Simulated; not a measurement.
Crystal: Tl.

```
Tl
1.0
     3.45600    0.00000    0.00000
    -1.72800    2.99298    0.00000
     0.00000    0.00000    5.52500
Tl
2
Direct
  0.66667 0.33333 0.75000
  0.33333 0.66667 0.25000
```

Base run:

```yaml
Program: an electronic-structure code
Functional: LDA
Potentials_or_basis: all-electron LAPW, scalar-relativistic
Cutoff: 167 eV (chosen from the basis error)
Basis_error_allowed: 0.001 eV/atom
k_mesh: 9 × 9 × 5
Occupations: fermi-dirac, width 0.05 eV
Spin: no spin polarisation
```

Its results: pressure -1.6 GPa.

Task: After a change of settings the same cell gave: pressure 0.2 GPa. Which change was it?
A. functional from LDA to PBEsol
B. functional from LDA to r2SCAN
C. functional from LDA to PBE

Result: A.

PBEsol binds less tightly than LDA, so the same cell stands under more pressure.

Time and hardware: 4 timed runs behind this (inputs of 2 atoms) took 16 to 20 s of wall time each, on one thread of Arm Neoverse V2. The hosts were shared, so the times are rough. The program was a development build.
